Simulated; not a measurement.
**How the vibrations of C change with volume**

These are results of an electronic-structure code, DFT PBE+D3(BJ), scalar-relativistic, plane waves, PAW, not measurements. Cutoff 420 eV, 18×18×18 k-points (Γ-centred), Gaussian smearing of 0.02 eV. No spin polarisation. Phonons by linear response, acoustic sum rule imposed.

The cell, relaxed at this level:
```
C
1.0
     0.00000    2.13413    3.39640
     1.23277    0.00000    3.39640
     1.23277    2.13413    0.00000
C
2
Direct
  0.16669 0.83331 0.16669
  0.83331 0.16669 0.83331
```

Cells at 0.98 and 1.02 times the equilibrium volume were relaxed in shape and atoms as far as symmetry leaves them free; γ = −d ln ν / d ln V, modes matched by rank.

Q: Give the optical frequencies at Γ (cm⁻¹) at the three volumes and the mode Grüneisen parameters.

A:
| 0.98 V | V | 1.02 V | γ | degeneracy |
| --- | --- | --- | --- | --- |
| 866 | 867 | 868 | -0.05 | 1 |
| 1543 | 1535 | 1526 | 0.27 | 1 |
| 1578 | 1576 | 1574 | 0.07 | 1 |

Q: What pressures hold the two strained cells, and what bulk modulus follows?

A: 0.72 GPa at 0.98 V and -0.55 GPa at 1.02 V, so B = −dP/d ln V ≈ 32 GPa.

Q: How does the gap respond?

A: It is 0.08, 0.07 and 0.07 eV at 0.98, 1 and 1.02 V: dE_g/d ln V = -0.4 eV.

This form isn't the element's structure at ambient conditions.

Wall times, where recorded: PBE+D3(BJ) phonon run (3 runs), 14 to 44 s each; PBE+D3(BJ) fixed-volume relaxation (2 runs, 2 atoms), 20 to 22 s each; PBE+D3(BJ) cell relaxation (2 atoms), 1.7 min. They ran on one thread of AMD EPYC 9R45 (Zen 5) or Arm Neoverse V1. This isn't a like-for-like benchmark. The hosts were shared with other jobs. The program was a development build.
